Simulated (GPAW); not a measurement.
Runs of GPAW 26.7.0 on HfC. It takes space group P6_3/mmc (No. 194, hexagonal). The conventional cell has a = 3.343 Å, b = 3.343 Å, c = 5.203 Å, α = 90.00°, β = 90.00°, γ = 120.00°. Hf (site symmetry -6m2) is surrounded by 6 C at 2.33 Å. C (site symmetry -3m) has 6 Hf at 2.33 Å and 2 C at 2.60 Å as nearest neighbours. The cell comes from a database or a generator and needn't be the stable form of this composition.

```tsv
level	gap on the mesh (eV)	pressure (GPa)	relaxed volume (Å³/atom)
PBEsol+D3(BJ)+ATM	none	0.0	12.07
PBEsol+D4	none	-0.1	12.17
PBEsol	none	-0.2	(a)
PBEsol+D3	none	0.0	12.10
PBEsol+D3(BJ)	none	-0.1	(b)
```

Alike in all rows: task relaxation of cell and atoms; potentials or basis PAW data sets generated in the run's folder for this functional, pw; no spin polarisation; cell relaxed; k mesh 6 × 6 × 4; cutoff (eV) 800; smearing fermi-dirac 0.05 eV; the mesh is coarse, so values aren't converged.

Problem. Fill in the values left out.

Solution. (a) 12.28; (b) 12.04.

Caveats: all runs use coarse meshes; the real-space grid changes only in steps as the cell moves; pairwise dispersion overbinds metals, which lowers pressure and volume (some runs).

A k mesh can miss the band edges, and the runs leave out spin-orbit coupling on Hf.

A gap of «none» marks a metal or a gap under the smearing width.

Time and hardware: 5 timed runs behind this (inputs of 4 atoms) took 3.1 to 7.9 min of wall time each (median 4.8 min), on one thread of Arm Neoverse V1. Among them: PBEsol cell relaxation, 3.1 min; PBEsol+D3(BJ) cell relaxation, 4.6 min; PBEsol+D3 cell relaxation, 4.8 min; PBEsol+D4 cell relaxation, 7.9 min. The times give a sense of scale, and aren't a controlled comparison. The hosts were shared with other jobs, which can slow a run.
